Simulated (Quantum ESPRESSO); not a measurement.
# TiAu (P-6m2) in Quantum ESPRESSO: notebook, part 4 of 4

Quantum ESPRESSO 7.5. The steps go on from the part before.

## (6) Phonon dispersion, PBE

Input file pw.in:

```
&CONTROL
  calculation = 'scf'
  prefix = 'pwscf'
  outdir = './tmp'
  pseudo_dir = './pseudo'
  tprnfor = .true.
  tstress = .true.
  disk_io = 'low'
/
&SYSTEM
  ibrav = 0
  celldm(1) = 8
  nat = 2
  ntyp = 2
  ecutwfc = 45
  ecutrho = 360
  nbnd = 18
  occupations = 'smearing'
  smearing = 'mp'
  degauss = 0.01999163
/
&ELECTRONS
  conv_thr = 4d-10
  electron_maxstep = 120
  mixing_beta = 0.5
/
ATOMIC_SPECIES
Au   196.9666 au_pbe_v1.uspp.F.UPF
Ti    47.8670 ti_pbe_v1.4.uspp.F.UPF
CELL_PARAMETERS alat
  0.7054526975717   0.0000000000000   0.0000000000000
 -0.3527263487859   0.6109399572609   0.0000000000000
  0.0000000000000   0.0000000000000   1.0757308483270
ATOMIC_POSITIONS crystal
Au     0.3333333333    0.6666666667    0.5000000000
Ti     0.0000000000    0.0000000000    0.0000000000
K_POINTS automatic
8 8 4 0 0 0
```

Input file relax.in:

```
&CONTROL
  calculation = 'vc-relax'
  prefix = 'pwscf'
  outdir = './tmp'
  pseudo_dir = './pseudo'
  tprnfor = .true.
  tstress = .true.
  disk_io = 'low'
  nstep = 40
  forc_conv_thr = 0.0001
  etot_conv_thr = 1d-06
/
&SYSTEM
  ibrav = 0
  celldm(1) = 8
  nat = 2
  ntyp = 2
  ecutwfc = 45
  ecutrho = 360
  nbnd = 18
  occupations = 'smearing'
  smearing = 'mp'
  degauss = 0.01999163
/
&ELECTRONS
  conv_thr = 4d-10
  electron_maxstep = 120
  mixing_beta = 0.5
/
&IONS
  ion_dynamics = 'bfgs'
/
&CELL
  cell_dynamics = 'bfgs'
  press = 0
  press_conv_thr = 0.2
/
ATOMIC_SPECIES
Au   196.9666 au_pbe_v1.uspp.F.UPF
Ti    47.8670 ti_pbe_v1.4.uspp.F.UPF
CELL_PARAMETERS alat
  0.7054526975717   0.0000000000000   0.0000000000000
 -0.3527263487859   0.6109399572609   0.0000000000000
  0.0000000000000   0.0000000000000   1.0757308483270
ATOMIC_POSITIONS crystal
Au     0.3333333333    0.6666666667    0.5000000000
Ti     0.0000000000    0.0000000000    0.0000000000
K_POINTS automatic
8 8 4 0 0 0
```

Input file scf2.in:

```
&CONTROL
  calculation = 'scf'
  prefix = 'pwscf'
  outdir = './tmp'
  pseudo_dir = './pseudo'
  tprnfor = .true.
  tstress = .true.
  disk_io = 'low'
/
&SYSTEM
  ibrav = 0
  celldm(1) = 8
  nat = 2
  ntyp = 2
  ecutwfc = 45
  ecutrho = 360
  nbnd = 18
  occupations = 'smearing'
  smearing = 'mp'
  degauss = 0.01999163
/
&ELECTRONS
  conv_thr = 1d-13
  electron_maxstep = 120
  mixing_beta = 0.5
  startingpot = 'file'
  startingwfc = 'file'
/
ATOMIC_SPECIES
Au   196.9666 au_pbe_v1.uspp.F.UPF
Ti    47.8670 ti_pbe_v1.4.uspp.F.UPF
CELL_PARAMETERS alat
  0.7040528572629   0.0000000000068   0.0000000000000
 -0.3520264286373   0.6097276599933   0.0000000000000
  0.0000000000000   0.0000000000000   1.0696761078564
ATOMIC_POSITIONS crystal
Au     0.3333333333    0.6666666667    0.5000000000
Ti     0.0000000000    0.0000000000    0.0000000000
K_POINTS automatic
8 8 4 0 0 0
```

Input file ph.in:

```
phonon_bands of TiAu
&INPUTPH
  prefix = 'pwscf'
  outdir = './tmp'
  tr2_ph = 1d-18
  fildyn = 'dyn'
  niter_ph = 90
  alpha_mix(1) = 0.4
  ldisp = .true.
  nq1 = 2
  nq2 = 2
  nq3 = 2
/
```

Input file q2r.in:

```
&INPUT
  fildyn = 'dyn'
  zasr = 'crystal'
  flfrc = 'fc'
/
```

Input file matdyn.in:

```
&INPUT
  asr = 'crystal'
  flfrc = 'fc'
  flfrq = 'freq'
  q_in_cryst_coord = .true.
  flvec = ' '
/
80
 0.0000000000  0.0000000000  0.0000000000
 0.0500000000  0.0000000000  0.0000000000
 0.1000000000  0.0000000000  0.0000000000
 0.1500000000  0.0000000000  0.0000000000
 0.2000000000  0.0000000000  0.0000000000
 0.2500000000  0.0000000000  0.0000000000
 0.3000000000  0.0000000000  0.0000000000
 0.3500000000  0.0000000000  0.0000000000
 0.4000000000  0.0000000000  0.0000000000
 0.4500000000  0.0000000000  0.0000000000
 0.5000000000  0.0000000000  0.0000000000
 0.4722222222  0.0555555556  0.0000000000
 0.4444444444  0.1111111111  0.0000000000
 0.4166666667  0.1666666667  0.0000000000
 0.3888888889  0.2222222222  0.0000000000
 0.3611111111  0.2777777778  0.0000000000
 0.3333333333  0.3333333333  0.0000000000
 0.3055555556  0.3055555556  0.0000000000
 0.2777777778  0.2777777778  0.0000000000
 0.2500000000  0.2500000000  0.0000000000
 0.2222222222  0.2222222222  0.0000000000
 0.1944444444  0.1944444444  0.0000000000
 0.1666666667  0.1666666667  0.0000000000
 0.1388888889  0.1388888889  0.0000000000
 0.1111111111  0.1111111111  0.0000000000
 0.0833333333  0.0833333333  0.0000000000
 0.0555555556  0.0555555556  0.0000000000
 0.0277777778  0.0277777778  0.0000000000
 0.0000000000  0.0000000000  0.0000000000
 0.0000000000  0.0000000000  0.0833333333
 0.0000000000  0.0000000000  0.1666666667
 0.0000000000  0.0000000000  0.2500000000
 0.0000000000  0.0000000000  0.3333333333
 0.0000000000  0.0000000000  0.4166666667
 0.0000000000  0.0000000000  0.5000000000
 0.0454545455  0.0000000000  0.5000000000
 0.0909090909  0.0000000000  0.5000000000
 0.1363636364  0.0000000000  0.5000000000
 0.1818181818  0.0000000000  0.5000000000
 0.2272727273  0.0000000000  0.5000000000
 0.2727272727  0.0000000000  0.5000000000
 0.3181818182  0.0000000000  0.5000000000
 0.3636363636  0.0000000000  0.5000000000
 0.4090909091  0.0000000000  0.5000000000
 0.4545454545  0.0000000000  0.5000000000
 0.5000000000  0.0000000000  0.5000000000
 0.4722222222  0.0555555556  0.5000000000
 0.4444444444  0.1111111111  0.5000000000
 0.4166666667  0.1666666667  0.5000000000
 0.3888888889  0.2222222222  0.5000000000
 0.3611111111  0.2777777778  0.5000000000
 0.3333333333  0.3333333333  0.5000000000
 0.3095238095  0.3095238095  0.5000000000
 0.2857142857  0.2857142857  0.5000000000
 0.2619047619  0.2619047619  0.5000000000
 0.2380952381  0.2380952381  0.5000000000
 0.2142857143  0.2142857143  0.5000000000
 0.1904761905  0.1904761905  0.5000000000
 0.1666666667  0.1666666667  0.5000000000
 0.1428571429  0.1428571429  0.5000000000
 0.1190476190  0.1190476190  0.5000000000
 0.0952380952  0.0952380952  0.5000000000
 0.0714285714  0.0714285714  0.5000000000
 0.0476190476  0.0476190476  0.5000000000
 0.0238095238  0.0238095238  0.5000000000
 0.0000000000  0.0000000000  0.5000000000
 0.5000000000  0.0000000000  0.5000000000
 0.5000000000  0.0000000000  0.4166666667
 0.5000000000  0.0000000000  0.3333333333
 0.5000000000  0.0000000000  0.2500000000
 0.5000000000  0.0000000000  0.1666666667
 0.5000000000  0.0000000000  0.0833333333
 0.5000000000  0.0000000000  0.0000000000
 0.3333333333  0.3333333333  0.0000000000
 0.3333333333  0.3333333333  0.0833333333
 0.3333333333  0.3333333333  0.1666666667
 0.3333333333  0.3333333333  0.2500000000
 0.3333333333  0.3333333333  0.3333333333
 0.3333333333  0.3333333333  0.4166666667
 0.3333333333  0.3333333333  0.5000000000
```

Input file matdyn_dos.in:

```
&INPUT
  asr = 'crystal'
  flfrc = 'fc'
  dos = .true.
  fldos = 'phdos'
  nk1 = 12
  nk2 = 12
  nk3 = 8
  deltaE = 1
  flvec = ' '
  flfrq = ' '
/
```

Input file matdyn_mesh.in:

```
&INPUT
  asr = 'crystal'
  flfrc = 'fc'
  flfrq = 'mesh'
  q_in_cryst_coord = .true.
  flvec = ' '
/
600
 0.05000000  0.05000000  0.08333333
 0.05000000  0.05000000  0.25000000
 0.05000000  0.05000000  0.41666667
[... 597 further points of the even 10 x 10 x 6 mesh, shifted by half a step ...]
```

Potentials or basis: GBRV 1.5 PBE.

On the command line:

```
> OMP_NUM_THREADS=1 pw.x -in pw.in > pw.out
> OMP_NUM_THREADS=1 pw.x -in relax.in > relax.out
> OMP_NUM_THREADS=1 pw.x -in scf2.in > scf2.out
> OMP_NUM_THREADS=1 ph.x -in ph.in > ph.out
> OMP_NUM_THREADS=1 q2r.x -in q2r.in > q2r.out
> OMP_NUM_THREADS=1 matdyn.x -in matdyn.in > matdyn.out
> OMP_NUM_THREADS=1 matdyn.x -in matdyn_dos.in > matdyn_dos.out
> OMP_NUM_THREADS=1 matdyn.x -in matdyn_mesh.in > matdyn_mesh.out
```

pw.out:

```text
This program is part of the open-source Quantum ESPRESSO suite
     for quantum simulation of materials; please cite
[... 9 lines left out ...]
     --------------------
     sticks:   dense  smooth     PW     G-vecs:    dense   smooth      PW
     Sum         793     385    121                27315     9637    1725

     Using Slab Decomposition

     bravais-lattice index     =            0
     lattice parameter (alat)  =       8.0000  a.u.
     unit-cell volume          =     237.3778 (a.u.)^3
     number of atoms/cell      =            2
     number of atomic types    =            2
     number of electrons       =        23.00
     number of Kohn-Sham states=           18
     kinetic-energy cutoff     =      45.0000  Ry
     charge density cutoff     =     360.0000  Ry
     scf convergence threshold =      4.0E-10
     mixing beta               =       0.5000
     number of iterations used =            8  plain     mixing
     Exchange-correlation=  SLA  PW   PBX  PBC
[... 345 lines left out ...]
    19.0003  22.0007

          k = 0.1772 0.3069 0.0000 (  1198 PWs)   bands (ev):
[... 85 lines left out ...]
   -42.6628 -19.0334 -19.0142 -18.9281   8.7239   9.0069   9.4040   9.5564
    10.0659  13.5593  13.6737  14.2068  14.6982  16.4176  17.7156  19.4134
    19.5783  21.7978

     the Fermi energy is    14.3080 ev

!    total energy              =    -234.26162220 Ry
     estimated scf accuracy    <          1.3E-11 Ry
     smearing contrib. (-TS)   =      -0.00134339 Ry
     internal energy E=F+TS    =    -234.26027880 Ry

     The total energy is F=E-TS. E is the sum of the following terms:
     one-electron contribution =     -31.86308730 Ry
     hartree contribution      =      33.30548114 Ry
     xc contribution           =     -80.22999145 Ry
     ewald contribution        =    -155.47268120 Ry

     convergence has been achieved in  17 iterations

     negative rho (up, down):  5.893E-04 0.000E+00

     Forces acting on atoms (cartesian axes, Ry/au):

     atom    1 type  1   force =     0.00000000    0.00000000    0.00000000
     atom    2 type  2   force =     0.00000000    0.00000000    0.00000000

     Total force =     0.000000     Total SCF correction =     0.000000

     Computing stress (Cartesian axis) and pressure

     negative rho (up, down):  5.893E-04 0.000E+00
          total   stress  (Ry/bohr**3)                   (kbar)     P=      -13.21
  -0.00007758  -0.00000000   0.00000000          -11.41       -0.00        0.00
  -0.00000000  -0.00007758   0.00000000           -0.00      -11.41        0.00
   0.00000000   0.00000000  -0.00011429            0.00        0.00      -16.81

=------------------------------------------------------------------------------=
   JOB DONE.
=------------------------------------------------------------------------------=
```

relax.out:

```text
This program is part of the open-source Quantum ESPRESSO suite
     for quantum simulation of materials; please cite
[... 9 lines left out ...]
     --------------------
     sticks:   dense  smooth     PW     G-vecs:    dense   smooth      PW
     Sum         793     385    121                27315     9637    1725
[... 513 lines left out ...]
   0.00000012   0.00000000  -0.00000000            0.02        0.00       -0.00
   0.00000000   0.00000012  -0.00000000            0.00        0.02       -0.00
  -0.00000000  -0.00000000  -0.00000104           -0.00       -0.00       -0.15

=------------------------------------------------------------------------------=
   JOB DONE.
=------------------------------------------------------------------------------=
```

scf2.out:

```text
This program is part of the open-source Quantum ESPRESSO suite
     for quantum simulation of materials; please cite
[... 9 lines left out ...]
     --------------------
     sticks:   dense  smooth     PW     G-vecs:    dense   smooth      PW
     Sum         769     385    121                27051     9541    1701
[... 359 lines left out ...]
   0.00000012  -0.00000000  -0.00000000            0.02       -0.00       -0.00
  -0.00000000   0.00000012   0.00000000           -0.00        0.02        0.00
  -0.00000000  -0.00000000  -0.00000104           -0.00       -0.00       -0.15

=------------------------------------------------------------------------------=
   JOB DONE.
=------------------------------------------------------------------------------=
```

It took 30 min on 1 thread of Arm Neoverse V1, shared host; peak memory 0.22 GiB.

Results:

```
Free energy                            : -3187.2932 eV
Relaxed volume                         : 17.42 Å³/atom
Relaxed cell                           : a = 2.981 Å, b = 2.981 Å, c = 4.528 Å, α = 90.00°, β = 90.00°, γ = 120.00°
Space group after relaxing (to 0.05 Å) : P-6m2 (No. 187)
Pressure after relaxing                : 0.0 GPa
Band gap on the k mesh                 : none (metal or under the smearing width)
Highest phonon frequency               : 221 cm⁻¹
Most unstable mode                     : 86i cm⁻¹
```

The path:
```csv
step,energy change (eV),largest force (eV/Å),pressure (GPa),volume (Å³)
1,0.0000,0.0000,-1.32,35.18
2,-0.0014,0.0000,-0.45,34.94
3,-0.0015,0.0000,0.02,34.82
4,-0.0015,0.0000,0.01,34.82
5,-0.0015,0.0000,0.00,34.82
6,-0.0015,0.0000,0.00,34.83
7,-0.0015,0.0000,0.00,34.83
8,-0.0016,0.0000,-0.01,34.83
9,-0.0016,0.0000,0.00,34.84
```

Final structure:
```yaml
crystal:
  lattice:
    - [2.98055, 0.00000, 0.00000]
    - [-1.49027, 2.58123, 0.00000]
    - [0.00000, 0.00000, 4.52839]
  atoms:
    - { symbol: Au, position: [0.33333, 0.66667, 0.50000] }
    - { symbol: Ti, position: [0.00000, 0.00000, 0.00000] }
```

Levels at points of the mesh, in eV from the Fermi level:
| k point | band 7 | band 8 | band 9 | band 10 | band 11 | band 12 | band 13 | band 14 | band 15 | band 16 |
| --- | --- | --- | --- | --- | --- | --- | --- | --- | --- | --- |
| (0.00, 0.00, 0.00) | -4.74 | -4.74 | -3.80 | -3.80 | -0.92 | 0.15 | 0.81 | 0.81 | 2.21 | 2.21 |
| (0.00, 0.00, -0.50) | -4.80 | -4.80 | -4.72 | -3.83 | -3.83 | -0.11 | 1.09 | 1.09 | 2.19 | 2.19 |
| (0.00, -0.50, 0.00) | -5.12 | -4.35 | -2.61 | -2.23 | -0.66 | -0.42 | 0.65 | 2.24 | 3.12 | 4.19 |
| (0.00, -0.50, -0.50) | -4.87 | -4.12 | -2.62 | -1.51 | -1.21 | 0.54 | 0.82 | 1.36 | 2.62 | 3.14 |

Phonon frequencies in cm⁻¹ (negative: imaginary):
```tsv
q point	frequencies
(0.000, 0.000, 0.000)	0 0 0 117 117 205
(0.350, 0.000, 0.000)	53 53 62 119 145 191
(0.389, 0.222, 0.000)	58 72 95 117 138 187
(0.194, 0.194, 0.000)	51 52 86 109 139 192
(0.000, 0.000, 0.000)	0 0 0 117 117 205
(0.045, 0.000, 0.500)	49 50 89 96 96 220
(0.364, 0.000, 0.500)	-70 66 78 80 140 177
(0.389, 0.222, 0.500)	-44 33 77 100 123 166
(0.214, 0.214, 0.500)	-44 57 80 90 128 174
(0.048, 0.048, 0.500)	50 55 84 97 99 217
(0.500, 0.000, 0.167)	-25 62 69 118 150 183
(0.333, 0.333, 0.333)	29 61 86 106 114 168
```

Phonon frequencies at the corners of the path (cm⁻¹, interpolated; i marks imaginary ones):
| point | frequencies |
| --- | --- |
| Γ | 0 0 0 117 117 205 |
| M | 53 58 59 128 151 188 |
| K | 58 82 107 112 131 187 |
| A | 48 48 93 95 95 221 |
| L | 86i 69 72 73 148 173 |
| H | 9i 19 90 104 105 163 |

Phonon states per cell in windows of 20 cm⁻¹ (negative: imaginary):
| from (cm⁻¹) | total | Au | Ti |
| --- | --- | --- | --- |
| -100 | 0.00 | 0.00 | 0.00 |
| -80 | 0.07 | 0.01 | 0.06 |
| -60 | 0.12 | 0.04 | 0.09 |
| -40 | 0.11 | 0.04 | 0.07 |
| -20 | 0.09 | 0.04 | 0.05 |
| 0 | 0.11 | 0.06 | 0.05 |
| 20 | 0.35 | 0.24 | 0.11 |
| 40 | 0.70 | 0.57 | 0.12 |
| 60 | 1.18 | 0.86 | 0.32 |
| 80 | 0.71 | 0.49 | 0.22 |
| 100 | 0.65 | 0.38 | 0.27 |
| 120 | 0.65 | 0.10 | 0.55 |
| 140 | 0.26 | 0.02 | 0.25 |
| 160 | 0.31 | 0.08 | 0.22 |
| 180 | 0.56 | 0.06 | 0.51 |
| 200 | 0.13 | 0.01 | 0.12 |
| 220 | 0.00 | 0.00 | 0.00 |

Caveat: the k mesh is coarse; the mesh is thin for the phonons of a metal; some modes are imaginary; the q mesh is small, so phonon branches between its points and thermal values are rough.

## (7) The runs side by side

```csv
task,level,potentials or basis,k mesh,smearing,form of the LDA correlation,q mesh,gap on the mesh (eV),pressure (GPa)
phonons,PBEsol,GBRV 1.5 PBEsol,10 × 10 × 6,cold 0.136 eV,-,-,none,0.0
phonons,PBE,GBRV 1.5 PBE,10 × 10 × 6,methfessel-paxton 0.136 eV,-,-,none,0.0
phonons,LDA,GBRV 1.5 LDA,10 × 10 × 6,cold 0.272 eV,PZ81,-,none,0.0
phonons,LDA,GBRV 1.5 LDA,8 × 8 × 5,gaussian 0.136 eV,PZ81,-,none,0.0
phonon dispersion,PBE,GBRV 1.5 PBE,8 × 8 × 4,methfessel-paxton 0.272 eV,-,2 × 2 × 2,none,0.0
```

Alike in all rows: no spin polarisation; cell relaxed; cutoff (eV) 612.

Caveats: the mesh is thin for the phonons of a metal; some modes are imaginary (some runs).

Total energies depend on the potentials used, so only differences within one code and one set of settings carry meaning.
